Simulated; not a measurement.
**HgF2 under changes of volume**

One of the cells (14.169 Å³/atom); the others are scaled copies at fixed shape and fractional positions:

```xyz
3
Lattice="0.0000 2.7700 2.7700 2.7700 0.0000 2.7700 2.7700 2.7700 0.0000" Properties=species:S:1:pos:R:3 pbc="T T T"
Hg    0.0000    0.0000    0.0000
F     4.1550    4.1550    4.1550
F     1.3850    1.3850    1.3850
```

| Property | Result |
| --- | --- |
| Program | unnamed code |
| Functional | PBEsol |
| Potentials or basis | built-in PAW |
| Cutoff | 420 eV (not typed: the program's choice for these potentials) |
| k mesh | 8 × 8 × 8 |
| Occupations | fermi-dirac, width 0.05 eV |
| Spin | no spin polarisation |

| volume (Å³/atom) | energy over the lowest point (meV/atom) | pressure (GPa) |
| --- | --- | --- |
| 13.319 | ? | ? |
| 13.603 | 7.61 | 4.5 |
| 13.886 | 1.79 | 2.1 |
| 14.169 | 0.00 | -0.1 |
| 14.453 | 1.83 | -2.0 |
| 14.736 | 6.87 | -3.7 |
| 15.019 | 14.64 | -5.1 |

Question: What does the run at 13.319 Å³/atom give?

Answer: Energy over the lowest point 17.98 meV/atom; pressure 7.3 GPa.

Worked out: A Birch-Murnaghan fit of order 3 (a polynomial in V^(-2/3)) to the other rows has its minimum at 14.16 Å³/atom with B0 = V·E''(V) = 102 GPa and B' = 5.3. It gives 18.11 meV/atom at 13.319 Å³/atom, against the run's 17.98, and -dE/dV = 7.3 GPa, against 7.3.

Energies are extrapolated to zero smearing.

Caveats: the PAW data sets come from PBE, with cores solved anew for the run's functional, which leaves a small shift of forces and pressure.

Cost: 7 timed runs behind this (PBEsol single point; inputs of 3 atoms) took 1.5 to 2.1 s of wall time each (median 1.9 s), on 2 threads of Arm Neoverse N1. Launch command: `dft run input.yaml --threads 2 --pin off --max-ram 5632MiB --backend cpu --events-out ev --progress --plain --runs-dir out`. The hosts were shared, so the times are rough. The program was a development build.
